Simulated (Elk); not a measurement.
## Mg K-edge absorption of Mg

```
Mg
1.0
     3.17202    0.00000    0.00000
    -1.58601    2.74705    0.00000
     0.00000    0.00000    5.14120
Mg
2
Cartesian
  0.0000 1.8314 1.2853
  1.5860 0.9157 3.8559
```

Atom numbers follow the list: Mg1, Mg2.

The cell is the one relaxed in the Materials Project (mp-153), not relaxed further here; entries there can be hypothetical.

All numbers below come from DFT, PBE, all-electron APW+lo, Dirac cores, scalar-relativistic bands (Elk 11.2.3 with local patches).

Numerical set-up: a Γ-centred 12×12×7 k mesh, Fermi–Dirac smearing of 0.272 eV, R·Kmax = 8 on the mean sphere radius, lmax = 10, no spin polarisation; Elk's stock basis has no local orbital for empty d or f shells, so empty levels can lie too high; no run of a second program bears this one out, and levels, gaps and moments can depend on Elk's basis and start.

The Mg 1s shell is put among the bands by a local orbital, and Im ε is summed over dipole transitions between independent particles: no core hole and no many-body shifts, Lorentzian width 0.27 eV, then smoothed by a Gaussian of σ = 0.45 eV. The mean is that of the xx, yy and zz components. Energies count from the threshold (the core level to the lowest empty state), 1256 eV on the Kohn–Sham scale; measured edges lie higher. Heights depend on the basis, and the smearing of the occupations adds weight just under the threshold. Peak positions grow less certain, by 1 to 2 eV, past some 12 eV over an onset, and fine ripples come from the finite k mesh.

Problem. Where do the distinct peaks (prominence of 5 units or more within the range shown) of the orientation-averaged spectrum lie (height, with the largest as 100)?

Solution. 10.4 eV (88), 15.0 eV (100).

Problem. Tabulate the spectrum, scaled to 100 at the maximum of the mean.

Solution. 
```tsv
E − threshold (eV)	mean	E ∥ x	E ∥ y	E ∥ z
-1.5	4	4	4	4
-0.5	12	12	12	12
0.4	30	29	29	31
1.4	42	42	42	43
2.3	47	46	46	49
3.3	53	52	52	53
4.2	56	54	54	58
5.2	55	55	55	55
6.2	60	61	61	56
7.1	67	71	71	60
8.1	72	77	77	64
9.0	76	76	76	77
10.0	82	77	77	93
10.9	85	80	80	95
11.9	78	75	75	82
12.8	89	90	90	85
13.8	95	98	98	87
14.7	99	101	101	96
15.7	98	98	98	98
16.6	93	93	93	93
17.6	89	88	88	89
```

The Elk run behind this (2 atoms in its input) needed 79 s of wall time on one thread (processor not recorded).
